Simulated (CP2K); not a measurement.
Runs of CP2K 2026.2 on InAs. The structure is hexagonal, space group P6_3mc (No. 186). Conventional cell: a = 4.311 Å, b = 4.311 Å, c = 7.089 Å, α = 90.00°, β = 90.00°, γ = 120.00°. In (site symmetry 3m) has 4 As at 2.64 to 2.65 Å as nearest neighbours. As (site symmetry 3m) is surrounded by 4 In at 2.64 to 2.65 Å. Measurements of this composition are mostly on another form, of space group No. 216.

```csv
task,level,potentials or basis,smearing,NGRIDS,ADDED_MOS,points a segment of the path (NPOINTS),bands added on the path,hirshfeld SHAPE_FUNCTION,gap on the mesh (eV),pressure (GPa),largest force (eV/Å)
band structure,LDA,"GTH_POTENTIALS In GTH-PADE-q13, As GTH-PADE-q5; TZVP-MOLOPT-PBE-GTH basis",fermi-dirac 0.05 eV,4,[14],10,2,-,none,(a),-
single point,PBE,"POTENTIAL_UZH In GTH-PBE-q13, As GTH-PBE-q5; TZVP-MOLOPT-PBE-GTH basis",gaussian 0.011 eV,5,[14],-,-,-,none,2.4,(b)
atomic charges,PBE,"POTENTIAL_UZH In GTH-PBE-q13, As GTH-PBE-q5; TZV2P-MOLOPT-PBE-GTH basis",fermi-dirac 0.05 eV,5,[14],-,-,DENSITY,none,2.3,0.01
atomic charges,PBE,"GTH_POTENTIALS In GTH-PBE-q13, As GTH-PBE-q5; SZV-MOLOPT-SR-GTH basis",fermi-dirac 0.05 eV,5,[8],-,-,DENSITY,none,4.7,0.04
atomic charges,PBE,"POTENTIAL_UZH In GTH-PBE-q13, As GTH-PBE-q5; DZVP-MOLOPT-PBE-GTH basis",fermi-dirac 0.05 eV,5,[14],-,-,DENSITY,none,2.5,0.01
atomic charges,PBE,"POTENTIAL_UZH In GTH-PBE-q13, As GTH-PBE-q5; ccGRB-D basis",fermi-dirac 0.05 eV,5,[14],-,-,DENSITY,none,(c),(d)
band structure,PBEsol,"POTENTIAL_UZH In GTH-PBE-q13, As GTH-PBE-q5; TZVP-MOLOPT-PBE-GTH basis",fermi-dirac 0.05 eV,4,[14],10,6,-,none,0.5,0.01
atomic charges,PBE,"GTH_POTENTIALS In GTH-PBE-q13, As GTH-PBE-q5; DZVP-MOLOPT-SR-GTH basis",fermi-dirac 0.05 eV,5,[14],-,-,DENSITY,none,2.6,0.01
```

Alike in all rows: no spin polarisation; cell as given; k mesh 7 × 7 × 4.

Problem. Estimate the missing entries.

Solution. (a) -2.1; (b) 0.02; (c) 3.8; (d) 0.03.

Caveats: the basis of atomic orbitals isn't converged, which shifts pressures, moduli and gaps; spin-orbit coupling is left out, which moves the levels of the heavy elements (some runs); a minimal basis gives rough bond lengths, pressures and levels (some runs); the potentials were made for another functional, which shifts forces and pressure (some runs).

A k mesh can miss the band edges, and the runs leave out spin-orbit coupling on As, In.

A gap of «none» marks a metal or a gap under the smearing width.

Cost: 8 timed runs behind this (inputs of 4 atoms) took 14 to 95 s of wall time each (median 57 s), on one thread of Arm Neoverse V2. Of these: LDA band structure, 63 s; PBE single point, 67 s; PBEsol band structure, 68 s. Launch command of the longest: `OMP_NUM_THREADS=1 cp2k.psmp -i inas_charges.inp -o inas_charges.out`. Each time covers all that its run computed. The hosts were shared with other jobs, which can slow a run.
